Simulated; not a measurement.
TiTeSe:

```
Te Se Ti
1.0
     3.68513    0.00000    0.00000
    -1.84256    3.19141    0.00000
     0.00000    0.00000    6.63475
Te Se Ti
1 1 1
Direct
  0.66667 0.33333 0.25167
  0.33333 0.66667 0.76962
  0.00000 0.00000 0.97872
```

The cell comes from a database or a generator and needn't be the stable form of this composition.

Base run:

| Item | Value |
| --- | --- |
| Program | unnamed code |
| Functional | PBEsol |
| Potentials or basis | all-electron LAPW, scalar-relativistic |
| Cutoff | 248 eV |
| Density cutoff | 994 eV |
| Basis error allowed | 0.002 eV/atom |
| k mesh | 8 × 8 × 4 |
| Occupations | fermi-dirac, width 0.05 eV |
| Spin | no spin polarisation |

Its results: pressure -2.7 GPa; largest force 0.104 eV/Å.

Question: The run is repeated on the same cell with these changes: functional from PBEsol to LDA. What comes out?

Answer: Pressure -4.6 GPa; largest force 0.317 eV/Å.

LDA binds more tightly than PBEsol, so the same cell stands under less pressure.

Caveats: this functional lacks dispersion, which binds the layers, so the pressure and a relaxed spacing across them are unreliable (some runs).

Not every run made on this cell is shown here.

Wall-clock times with 3 atoms in the input: LDA band structure, 24 s; PBEsol band structure, 25 s. They ran on 2 threads of Arm Neoverse V2. Each time covers all that its run computed. The hosts were shared with other jobs. The program was a development build.
